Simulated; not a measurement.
The system is SiO2.

```
Si O
1.0
     5.18680    0.00000    0.00000
     0.00000    8.46472    0.00000
    -2.55106    0.00000    4.56164
Si O
4 8
Direct
  0.71090 0.56358 0.31432
  0.28910 0.06358 0.68568
  0.37758 0.43879 0.64761
  0.62242 0.93879 0.35239
  0.66648 0.75114 0.33402
  0.43629 0.96511 0.52376
  0.55918 0.51224 0.97359
  0.33352 0.25114 0.66598
  0.56371 0.46511 0.47624
  0.44082 0.01224 0.02641
  0.06137 0.52664 0.47094
  0.93863 0.02664 0.52906
```

The cell comes from a database or a generator and needn't be the stable form of this composition.

* Program: an electronic-structure code
* Task: relaxation of cell and atoms
* Functional: PBEsol
* Potentials or basis: built-in PAW
* Cutoff: 420 eV (not typed: the program's choice for these potentials)
* k mesh: 6 × 3 × 6
* Occupations: fermi-dirac, width 0.05 eV
* Spin: no spin polarisation

At the start: volume 16.69 Å³/atom.

**Question.** Where does the relaxation end?

**Answer.** It ends after 28 steps and the volume is 15.30 Å³/atom (-8.3 %); space group C222_1 (No. 20, to 0.05 Å).

Step by step:
```csv
step,energy change (eV),largest force (eV/Å),volume (Å³)
1,0.0000,0.0511,200.28
2,-0.0151,0.0151,198.93
3,-0.0261,0.0634,197.16
4,-0.0406,0.0421,195.19
5,-0.0458,0.0407,194.54
6,-0.0619,0.0266,192.00
7,-0.0716,0.0726,189.41
8,-0.0720,0.0426,189.79
9,-0.1008,0.0646,187.86
10,-0.1128,0.0365,187.20
11,-0.1176,0.0808,186.91
12,-0.1199,0.1542,186.67
13,-0.1228,0.0052,187.00
14,-0.1227,0.0223,187.19
15,-0.1224,0.0230,187.35
16,-0.1224,0.0108,187.38
17,-0.0945,0.0106,187.38
18,-0.1002,0.0305,186.12
19,-0.1035,0.0163,185.29
20,-0.1056,0.0030,184.85
21,-0.1082,0.0289,184.05
22,-0.1079,0.0236,184.19
23,-0.1076,0.0121,184.30
24,-0.0982,0.0121,184.30
25,-0.1010,0.0131,183.49
26,-0.1005,0.0066,183.66
27,-0.1006,0.0004,183.63
28,-0.0984,0.0004,183.63
```

Final structure:
```cif
data_structure
_symmetry_space_group_name_H-M 'P 1'
_symmetry_Int_Tables_number 1
_cell_length_a 4.9915
_cell_length_b 8.3242
_cell_length_c 5.0763
_cell_angle_alpha 90.000
_cell_angle_beta 119.472
_cell_angle_gamma 90.000
_cell_volume 183.63
loop_
_atom_site_label
_atom_site_type_symbol
_atom_site_fract_x
_atom_site_fract_y
_atom_site_fract_z
_atom_site_occupancy
Si1 Si 0.74274 0.56399 0.32904 1
Si2 Si 0.25726 0.06399 0.67096 1
Si3 Si 0.41422 0.43852 0.67210 1
Si4 Si 0.58578 0.93852 0.32790 1
O1 O 0.65560 0.75126 0.31092 1
O2 O 0.46104 0.95829 0.56624 1
O3 O 0.67733 0.50097 0.00080 1
O4 O 0.34440 0.25126 0.68908 1
O5 O 0.53896 0.45829 0.43376 1
O6 O 0.32267 0.00097 0.99920 1
O7 O 0.10598 0.54448 0.56772 1
O8 O 0.89402 0.04448 0.43228 1
```

Caveat: the plane-wave basis is chosen anew once the cell has moved, so the energies of steps on either side of that aren't comparable; the pressure holds a Pulay correction of +0.5 GPa for the finite cutoff; the PAW data sets come from PBE, with cores solved anew for the run's functional, which leaves a small shift of forces and pressure.

The PBEsol cell relaxation behind this (12 atoms in its input) took 4.6 min on 4 threads of Arm Neoverse V2, with a peak memory of 0.64 GiB. The command was `dft run input.yaml --threads 4 --pin off --max-ram 11264MiB --backend cpu --events-out ev --progress --plain --runs-dir out`. The host was shared with other jobs. The program was a development build.
